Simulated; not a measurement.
**Relaxation of AlIr**

All numbers below come from DFT PBE, scalar-relativistic, plane waves, PAW. (420 eV cutoff, 14×14×14 k-mesh, Gaussian smearing of 0.10 eV, no spin polarisation)

What was changed in InRh: In → Al, Rh → Ir on all its sites, cell and atoms relaxed.

Spin–orbit coupling is left out, which can shift energies with elements as heavy as these.

Input:

```yaml
crystal:
  lattice:
    - [3.0194459815, 0.0, 0.0]
    - [0.0, 3.0194459815, 0.0]
    - [0.0, 0.0, 3.0194459815]
  atoms:
    - { symbol: Al, position: [0.5, 0.5, 0.5] }
    - { symbol: Ir, position: [0.0, 0.0, 0.0] }
basis:
  ecutwfc: 420
kpoints:
  mp_grid: { grid: [14, 14, 14] }
hamiltonian:
  xc: pbe
scf:
  occupations: { method: gaussian, width: 0.1 }
output:
  forces: true
  stress: true
  eigenvalues: true
relax:
  adjacent_minimum: "off"
  f_tol: 0.01
  max_steps: 60
  cell: { stress_tol: 0.1 }
```

F is the free energy. Steps run on the plane waves of an earlier cell, but the last one, and at times one on the way, on a freshly chosen basis, so a repeated geometry can differ a little in energy.

Steps:

| step | F − F(1) (eV) | largest force component (eV/Å) | V (Å³/atom) | P (GPa) |
| --- | --- | --- | --- | --- |
| 1 | 0.0000 | 0.000 | 13.764 | -0.86 |
| 2 | -0.0003 | 0.000 | 13.686 | 0.45 |
| 3 | -0.0003 | 0.000 | 13.713 | 0.00 |
| 4 | -0.0003 | 0.000 | 13.713 | 0.00 |

Relaxed structure:

```yaml
crystal:
  lattice:
    - [3.01568, 0.00000, 0.00000]
    - [0.00000, 3.01568, 0.00000]
    - [0.00000, 0.00000, 3.01568]
  atoms:
    - { symbol: Al, position: [0.50000, 0.50000, 0.50000] }
    - { symbol: Ir, position: [0.00000, 0.00000, 0.00000] }
```

It takes space group Pm-3m (No. 221, cubic). Conventional cell: a = 3.016 Å, b = 3.016 Å, c = 3.016 Å, α = 90.00°, β = 90.00°, γ = 90.00°. Al (site symmetry m-3m) is surrounded by 8 Ir at 2.61 Å. Around Ir (site symmetry m-3m) lie 8 Al at 2.61 Å.

The run converged. The run took about 12 core-seconds.